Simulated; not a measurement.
RbMnO4: Rb-87 nuclear quadrupole resonance

Cell: a Materials Project structure (computed, not necessarily an observed phase).

Space group Pnma (No. 62); a = 9.4982, b = 5.6437, c = 7.5893 Å.

| site | Wyckoff | site symmetry | x | y | z |
| --- | --- | --- | --- | --- | --- |
| Rb | 4c | .m. | 0.8151 | 0.2500 | 0.8446 |
| Mn | 4c | .m. | 0.9414 | 0.2500 | 0.3007 |
| O9 | 8d | 1 | 0.0814 | 0.5185 | 0.8190 |
| O17 | 4c | .m. | 0.3281 | 0.2500 | 0.0429 |
| O21 | 4c | .m. | 0.5984 | 0.2500 | 0.1224 |

One atom of each set is listed.

All values are calculated (DFT, r2SCAN, plane waves and PAW, scalar-relativistic, 500 eV cutoff, Γ-centred 3×4×3 k-points, Fermi–Dirac smearing 0.02 eV), not measured.

Rb-87: I = 3/2, Q = 133.5 mb (year-2017 value). Static lattice, zero field.

Question: At which frequencies do the Rb-87 NQR lines lie?

Answer: For I = 3/2 there is one line, ν = (|C_Q|/2)(1 + η²/3)^½.

| site | atoms | V_zz (10²¹ V/m²) | C_Q (MHz) | η | line frequencies (MHz) |
| --- | --- | --- | --- | --- | --- |
| Rb | 4 | 2.63 | 8.49 | 0.87 | 4.75 |

Question: And for 85Rb (I = 5/2, Q = 276.0 mb) on Rb?

Answer: C_Q scales with Q to 17.5 MHz, with lines at 4.25, 4.74, 8.99 MHz.

The largest force is 0.5 eV/Å, so the atoms aren't at the calculated equilibrium and relaxing them would move these values. Without spin–orbit coupling (the program notes it for Rb) the gradients can shift by some per cent, and by up to a factor of two, as the program warns.

The run behind this (24 atoms in its input) took 1.9 min of wall time on one thread of Intel Xeon Platinum 8375C (Ice Lake). Launch command: `dft run input.yaml --threads 1 --pin off --max-ram 2560MiB --backend cpu --events-out ev --progress --plain --runs-dir out`. The host was shared with other jobs. The program was a development build.
